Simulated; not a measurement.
A run on an 8-atom cell of SnGeN2 (Ima2) from a materials database left the output below. The geometry is the r2SCAN minimum.

The cell given to it:
```
Sn Ge N
1.0
    -2.82978    3.86441    2.54450
     2.82978   -3.86441    2.54450
     2.82978    3.86441   -2.54450
Sn Ge N
2 2 4
Cartesian
  1.4149 4.7767 1.0064
  1.4149 -0.9123 3.5509
  1.4149 1.0188 1.2867
  1.4149 2.8456 -1.2578
  1.4149 1.1242 -0.5360
  1.4149 2.7402 2.0085
  2.8298 0.0000 2.0597
  0.0000 0.0000 2.0597
```

The log, with set-up remarks and timings taken out:
```
scf.n_extra_bands = 6 over 38 filled bands (N_el = 76.0): the run solves 44 bands
Functional definition: PBE
Crystal: 8 atoms, lattice volume = 111.301 Å³
Basis set: ecut = 420 eV, 2169 PW (Γ)
Symmetry: 4 space group operations
Space group: Ima2 (ITA 46)
k-points: 46 of 216 (time reversal used)
preconditioner: auto → Resta (q_TF=auto, 2.560 Å⁻¹)  ε∞=3.6  [insulator: Δε(μ)=0.959 eV  σ=0.020 eV  ℏωp=30.7 eV]
SCF 1 converged in 8 iterations: F = -22173.216074 eV  dr2 = 1.14e-8
SCF converged after 8 iterations
Free energy (F): -22173.216074 eV
Fermi energy:    11.849539 eV
--- Per-component energies (eV) ---
  E_band       = -319.166492
  E_kinetic    = 1120.838217
  E_local      = -6986.761365
  E_nonlocal   = 965.045834
  E_hartree    = 3316.872092
  E_xc         = -1157.297912
  E_vxc        = -628.046567
  E_paw        = -12828.437135
  E_vpaw       = -1423.993734
  E_ewald      = -6603.476736
--- Forces (eV/Å), atoms counted from 1 ---
  atom   1  Sn      0.00000      0.34152      0.23004
  atom   2  Sn      0.00000    -0.34152      0.23004
  atom   3  Ge      0.00000      0.01462    -0.02643
  atom   4  Ge      0.00000    -0.01462    -0.02643
  atom   5  N       0.00000    -0.12588    -0.16097
  atom   6  N       0.00000      0.12588    -0.16097
  atom   7  N       0.00000      0.00000    -0.04263
  atom   8  N       0.00000      0.00000    -0.04263
--- Stress (GPa, compression-positive) ---
        3.849775       0.000000       0.000000
        0.000000       5.024424       0.000000
        0.000000       0.000000       5.859292
  P = ⅓ Tr σ = 4.9112 GPa (49.112 kbar)
--- Band table (eV; the first three rows and the last of 46) ---
  k-point 0: bands = […, 7.2636, 8.4167, 9.0443, 9.2297, 9.9906, 10.3596, 12.5361, 12.7654, 16.0824, 16.2546, …]
  k-point 1: bands = […, 7.9152, 8.5302, 8.8385, 9.1309, 9.7124, 10.4240, 12.4785, 13.6071, 15.5209, 15.7943, …]
  k-point 2: bands = […, 8.0123, 8.5729, 8.8011, 9.3333, 9.6143, 10.8900, 12.8598, 13.7303, 15.0613, 15.5607, …]
  k-point 45: bands = […, 7.5897, 7.6597, 9.3865, 9.5021, 9.7368, 10.5581, 12.9930, 14.6332, 14.6764, 15.0664, …]
```

**Question.** Which of these blocks stood in the input: relax, gw, phonons, dielectric, magnetization (spin_orbit)?

**Answer.** None of them. A single point prints forces and stress when the output block asks for them.

**Question.** Which k mesh was typed?

**Answer.** 6×6×6, Γ-centred.

**Question.** How were the bands filled?

**Answer.** With smearing of width σ = 0.02 eV (Fermi-Dirac in this run).

Command: `dft run input.yaml --threads 4 --pin off --max-ram 5529MiB --backend cpu --events-out ev --progress --plain --runs-dir out`. It took 14 s on 4 threads of Arm Neoverse V2, with other jobs on the host; peak host memory 0.69 GiB.

No spin polarisation and no zero-point or thermal motion.

The runs are scalar-relativistic, without spin-orbit coupling.
